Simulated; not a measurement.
PrSi2Pd2, 5 atoms in the cell. The structure is tetragonal, space group I4/mmm (No. 139). The conventional cell has a = 4.220 Å, b = 4.220 Å, c = 9.879 Å, α = 90.00°, β = 90.00°, γ = 90.00°. Around Pr (site symmetry 4/mmm) lie 10 Si at 3.23 to 3.70 Å and 8 Pd at 3.25 Å. Pd (site symmetry -4m2) has 4 Si at 2.44 Å as nearest neighbours. Si (site symmetry 4mm) is surrounded by 4 Pd at 2.44 Å and 1 Si at 2.47 Å. 

| Item | Value |
| --- | --- |
| Program | unnamed code |
| Task | band structure |
| Functional | r2SCAN |
| Potentials or basis | built-in PAW |
| Cutoff | 500 eV (not typed: the program's choice for these potentials) |
| k mesh | 9 × 9 × 9 |
| Occupations | fermi-dirac, width 0.05 eV |
| Spin | collinear spin, ferromagnetic start |
| Starting moments | [2.0, 0.0, 0.0, 0.0, 0.0] μB |
| Path | [["G", "X", "Y", "S", "G", "Z", "S1", "N", "P", "Y1", "Z"], ["X", "P"]] |
| Points for each segment of the path | 14 |

Potentials or basis: built-in PAW.

Launch:

```bash
$ dft run input.yaml --threads 2 --pin off --max-ram 5632MiB --backend cpu --events-out ev --progress --plain --runs-dir out
```

Hardware: 2 threads of AMD EPYC 9R45 96-Core Processor (Zen 5) (shared host).

Q: Estimate the wall time of this run.

A: Wall time 2.1 min on 2 threads of AMD EPYC 9R45 96-Core Processor (Zen 5), on a shared host, peak memory 2.9 GiB. Counts: scf iterations 32, plane waves 2259, k points 75, bands 41.
